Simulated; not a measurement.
# How much do the gradients of Na₂P₃HO₉ depend on the method?

Cell: a computed structure from the Materials Project (it need not be an observed phase), atoms as given.

Space group P-1 (No. 2); a = 6.7886, b = 7.2691, c = 7.8567 Å, α = 92.32°, β = 102.53°.

| site | Wyckoff | site symmetry | x | y | z |
| --- | --- | --- | --- | --- | --- |
| Na1 | 2i | 1 | 0.5849 | 0.6429 | 0.8454 |
| Na3 | 2i | 1 | 0.0879 | 0.6535 | 0.8532 |
| H | 2i | 1 | 0.7964 | 0.9797 | 0.8216 |
| P7 | 2i | 1 | 0.0954 | 0.1615 | 0.7776 |
| P9 | 2i | 1 | 0.5367 | 0.1698 | 0.7760 |
| P11 | 2i | 1 | 0.7669 | 0.3622 | 0.5522 |
| O13 | 2i | 1 | 0.1248 | 0.3107 | 0.9189 |
| O15 | 2i | 1 | 0.5852 | 0.3152 | 0.9190 |
| O17 | 2i | 1 | 0.6398 | 0.9803 | 0.8208 |
| O19 | 2i | 1 | 0.0091 | 0.9784 | 0.8114 |
| O21 | 2i | 1 | 0.3053 | 0.1157 | 0.7158 |
| O23 | 2i | 1 | 0.9652 | 0.2314 | 0.5955 |
| O25 | 2i | 1 | 0.5898 | 0.2273 | 0.5980 |
| O27 | 2i | 1 | 0.7939 | 0.5280 | 0.6739 |
| O29 | 2i | 1 | 0.2843 | 0.6226 | 0.6406 |

One atom of each set is listed.

First run. Level of theory: DFT, PBE, plane waves and PAW, scalar-relativistic, 420 eV cutoff, Γ-centred 3×3×3 k-points, Fermi–Dirac smearing 0.02 eV.

```csv
site,V_zz (10²¹ V/m²),η
Na1,0.87,0.28
H,1.47,0.28
P7,-7.26,0.53
P9,-4.80,0.38
P11,-9.07,0.54
O13,8.49,0.20
O15,8.25,0.15
O17,11.14,0.88
O19,9.06,0.60
O21,14.40,0.28
O23,13.61,0.47
O25,13.68,0.40
O27,8.55,0.13
O29,8.63,0.17
```

Second run. The same atoms and settings, except that the functional is LDA.

**Question.** What does the second run give?

**Answer.** 

```tsv
site	V_zz	η	change of V_zz
Na1	0.81	0.27	-0.06
H	1.57	0.26	+0.10
P7	-7.20	0.53	+0.06
P9	-4.79	0.38	+0.01
P11	-9.00	0.53	+0.07
O13	8.12	0.21	-0.37
O15	7.89	0.16	-0.36
O17	10.74	0.86	-0.40
O19	8.73	0.60	-0.33
O21	14.12	0.27	-0.28
O23	13.34	0.46	-0.27
O25	13.41	0.39	-0.27
O27	8.19	0.14	-0.36
O29	8.29	0.18	-0.34
```

The largest change of V_zz is on O17, from 11.14 to 10.74. In per cent, |V_zz| changes by -6 on Na, +7 on H, -1 to 0 on P, -4 to -2 on O (all sites that start above 0.5). The table leaves out 1 of the 15 sites, with |V_zz| up to 0.34; their tensors move by 0.03 at most along any direction. The statements above cover all sites.

For the second run: At this cell the LDA pressure is -6 GPa, so with LDA the cell would shrink if it were relaxed. The largest force is 0.7 eV/Å, so the atoms aren't at the calculated equilibrium and relaxing them would move these values.

Of two timed runs behind this (inputs of 30 atoms), the shorter needed 38 s of wall time and the longer 41 s, on one thread of Intel Xeon 6975P-C (Granite Rapids). Launch command: `dft run input.yaml --threads 1 --pin off --max-ram 2560MiB --backend cpu --events-out ev --progress --plain --runs-dir out`. The hosts were shared, so the times are rough. The program was a development build.
